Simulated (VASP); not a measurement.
Write the native input for VASP 6.6.1 that does the following.

* Task: band structure
* Functional: HSE06
* Potentials or basis: VASP PAW PBE potentials, release 64 (S, Ga_d)
* Cutoff: 520 eV
* k mesh: 6 × 6 × 1
* Occupations: gaussian, width 0.03 eV
* Spin: spin-orbit coupling, no magnetisation
* Grid for exact exchange (PRECFOCK): Fast
* Dipole correction: yes
* Screening parameter: 0.2 1/A
* Further INCAR settings: ALGO = Normal; EDIFF = 1e-06; NBANDS = 54

Slab: GaS, a slab with vacuum.

```
S Ga
1.0
     3.58917    0.00000    0.00000
    -1.79459    3.10831    0.00000
     0.00000    0.00000   22.65000
S Ga
2 2
Cartesian
  0.0000 2.0722 9.0044
  0.0000 2.0722 13.6456
  1.7946 1.0361 10.0993
  1.7946 1.0361 12.5507
```

These files were run (other wordings do the same):

POSCAR

```
GaS                                     
1.0
    3.5891713201      0.0000000000      0.0000000000
   -1.7945856600      3.1083135391      0.0000000000
    0.0000000000      0.0000000000     22.6500000000
  S               Ga            
     2     2
Direct
     0.3333333300000021    0.6666666699999979    0.3975435695503009
     0.3333333300000021    0.6666666699999979    0.6024564304496991
     0.6666666699999979    0.3333333300000021    0.4458841951953119
     0.6666666699999979    0.3333333300000021    0.5541158048046881
```

INCAR.step1

```
PREC = Accurate
ENCUT = 520
EDIFF = 1E-5
ISMEAR = 0
SIGMA = 0.03
LREAL = False
LASPH = True
NELM = 80
ALGO = Normal
ISIF = 2
LWAVE = True
LCHARG = False
LNONCOLLINEAR = True
MAGMOM = 0 0 0 0 0 0 0 0 0 0 0 0
LORBIT = 11
LSORBIT = True
GGA_COMPAT = False
LDIPOL = True
IDIPOL = 3
DIPOL = 0.5 0.5 0.500
NBANDS = 54
LVHAR = True
LVACPOTAV = True
KPAR = 4
GGA = PE
```

INCAR.step2

```
PREC = Accurate
ENCUT = 520
EDIFF = 1E-6
ISMEAR = 0
SIGMA = 0.03
LREAL = False
LASPH = True
NELM = 80
ALGO = Normal
ISIF = 2
LWAVE = False
LCHARG = False
LNONCOLLINEAR = True
MAGMOM = 0 0 0 0 0 0 0 0 0 0 0 0
LORBIT = 11
LSORBIT = True
GGA_COMPAT = False
LDIPOL = True
IDIPOL = 3
DIPOL = 0.5 0.5 0.500
GGA = PE
LHFCALC = True
HFSCREEN = 0.2
PRECFOCK = Fast
NBANDS = 54
LVHAR = True
LVACPOTAV = True
KPAR = 4
ISTART = 1
```

KPOINTS

```
Automatic mesh
0
Gamma
  6 6 1
```

KPOINTS_OPT

```
explicit points
3
Reciprocal
 0.0000000000  0.0000000000  0.0000000000 1
 0.5000000000  0.0000000000  0.0000000000 1
 0.3333333300  0.3333333300  0.0000000000 1
```

Potentials or basis: VASP PAW PBE potentials, release 64 (S, Ga_d).

The run is started by

```sh
$ cat potpaw_PBE.64/S/POTCAR potpaw_PBE.64/Ga_d/POTCAR > POTCAR
$ cp INCAR.step1 INCAR
$ mpirun -np 4 vasp_ncl > vasp.out
$ cp INCAR.step2 INCAR
$ mpirun -np 4 vasp_ncl > vasp.out
```

Results of the run:

* Largest force: 0.284 eV/Å
* Valence electrons inside the program's atomic spheres: S 3.74; Ga 11.63
* Work function of the upper face: 6.72 eV
* Work function of the lower face: 6.72 eV

Caveat: the PAW data sets were made with another functional, which shifts forces and pressure a little.

It took 100 min on 4 MPI ranks on Intel(R) Xeon(R) 6975P-C (Granite Rapids), with other jobs on the host, peak memory 1.3 GiB a rank.
